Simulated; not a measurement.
Varying the input for Mg

The reference input for the program (plane-wave DFT with PAW):

```yaml
crystal:
  lattice:
    - [-1.83599163, 1.83599163, 1.67940402]
    - [1.83599163, -1.83599163, 1.67940402]
    - [1.83599163, 1.83599163, -1.67940402]
  atoms:
    - { symbol: Mg, position: [0.0, 0.0, 0.0] }
basis:
  ecutwfc: 420
kpoints:
  mp_grid: { grid: [6, 6, 6] }
hamiltonian:
  xc: pbe
scf:
  occupations: { method: gaussian, width: 0.1 }
output:
  forces: true
  stress: true
  eigenvalues: true
```

Command:

```bash
dft run input.yaml --threads 1 --pin off --max-ram 1331MiB --backend cpu --events-out ev --progress --plain --runs-dir out
```

The run converges in 6 SCF iterations on 30 irreducible k-points: pressure 0.64 GPa, no gap.

These settings were drawn at random to show what each does; none of the numbers is a converged property of the crystal. Each trial's input is given as a difference from the reference's; energies are extrapolated to zero smearing where there is one, and pressure is positive in compression.

**Question.** Trial 1:

```diff
 crystal:
   atoms:
-    - { symbol: Mg, position: [0.0, 0.0, 0.0] }
+    - { symbol: Mg, position: [0.562, 0.023, 0.72] }
 kpoints:
-  mp_grid: { grid: [6, 6, 6] }
+  mp_grid: { kspacing: 1.5 }
 hamiltonian:
-  xc: pbe
+  xc: pbesol
+  dispersion: rvv10
 scf:
-  occupations: { method: gaussian, width: 0.1 }
+  occupations: { method: tetrahedron_uncorrected }
+  n_extra_bands: 0
+  max_iter: 94
+relax:
+  adjacent_minimum: "off"
+  f_tol: 0.007
+  max_steps: 10
```

What does the program give?

**Answer.** The program refuses the input:

```text
Error: inconsistent input (hamiltonian.dispersion, hamiltonian.xc): `dispersion: rvv10` has no transferable b for PBE exchange — Sabatini et al. (2013) fitted b=6.3 to rPW86, and the PBE refits of Peng & Perdew (2017) are task-dependent (b=6.6 S22 / b=10.0 layered). Use `xc: {exchange: rpw86 …
```

Next try, with these keys changed back:

```diff
 hamiltonian:
-  dispersion: rvv10
```

The program refuses the input:

```text
Error: inconsistent input (scf.n_extra_bands, scf.occupations.method): n_bands = 5 leaves no empty band above the 5 bands per channel that the deck's 10 electrons occupy, and the occupations search for the Fermi level (a smearing at a finite width, or tetrahedra): a level found among occupied bands alone can fill a metal as an insulator …
```

Next try, with these keys changed back:

```diff
 scf:
-  n_extra_bands: 0
```

The relaxation ends after 1 step and 6 SCF iterations, 0.00 meV per atom in free energy under its start, at 22.64 Å³/atom: pressure 8.91 GPa, no gap. It warns that the printed bands weren't solved further after the SCF; that forces under tetrahedra are unreliable; that the SCF threshold is loose for the stress.

**Question.** Trial 2:

```diff
 basis:
-  ecutwfc: 420
+  ecutwfc: 150
 kpoints:
-  mp_grid: { grid: [6, 6, 6] }
+  mp_grid: { kspacing: 0.47 }
 scf:
+  algorithm: density_mixing
+  max_iter: 88
 output:
+  dos: {}
+accuracy: low
```

How does this run end?

**Answer.** The run converges in 6 SCF iterations on 30 irreducible k-points: energy 15.54 eV per atom above the reference, pressure 10.08 GPa (unreliable at so low a cutoff), no gap. It warns that the cutoff lies under the recommended one, 420 eV for these potentials.

**Question.** Trial 3 (strained):

```diff
 crystal:
   lattice:
-    - [-1.83599163, 1.83599163, 1.67940402]
-    - [1.83599163, -1.83599163, 1.67940402]
-    - [1.83599163, 1.83599163, -1.67940402]
+    - [-1.8279982944, 1.8333386709, 1.6977147081]
+    - [1.811272285, -1.8101085467, 1.654033065]
+    - [1.8395861842, 1.8216964365, -1.6723186073]
 hamiltonian:
-  xc: pbe
+  xc: pbesol
```

How does this run end?

**Answer.** The run converges in 6 SCF iterations on 112 irreducible k-points: pressure 0.36 GPa, no gap.

**Question.** Trial 4:

```diff
 basis:
+  ecutrho_ratio: 3
```

What happens?

**Answer.** The run converges in 6 SCF iterations on 30 irreducible k-points: energy 0.01 meV per atom above the reference, pressure 0.64 GPa, no gap. It warns that the density cutoff lies under the recommended one.

**Question.** Trial 5 (volume scaled):

```diff
 crystal:
   lattice:
-    - [-1.83599163, 1.83599163, 1.67940402]
-    - [1.83599163, -1.83599163, 1.67940402]
-    - [1.83599163, 1.83599163, -1.67940402]
+    - [-1.9401323897, 1.9401323897, 1.7746628478]
+    - [1.9401323897, -1.9401323897, 1.7746628478]
+    - [1.9401323897, 1.9401323897, -1.7746628478]
```

What does the program give?

**Answer.** The run converges in 6 SCF iterations on 30 irreducible k-points: energy 46.7 meV per atom above the reference, pressure -3.82 GPa, no gap.

**Question.** Trial 6:

```diff
 basis:
-  ecutwfc: 420
+  ecutwfc: 470
 kpoints:
-  mp_grid: { grid: [6, 6, 6] }
+  mp_grid: { grid: [4, 4, 4] }
 hamiltonian:
-  xc: pbe
+  xc: blyp
 output:
+  optics: { e_range: [0, 10], sigma: 0.2 }
```

What does the program give?

**Answer.** The run converges in 8 SCF iterations on 13 irreducible k-points: pressure 0.98 GPa, no gap. It warns that optics were asked on partly filled bands.

Wall time of the runs, where recorded: PBEsol relaxation, 1.2 s; PBE single point (4 runs), 0.94 to 1.7 s each; PBEsol single point, 7.8 s; BLYP single point, 12 s. They ran on one thread of Arm Neoverse N1 (where recorded). The times give a sense of scale, and aren't a controlled comparison. Some hosts were shared, so the times are rough. The program was a development build.
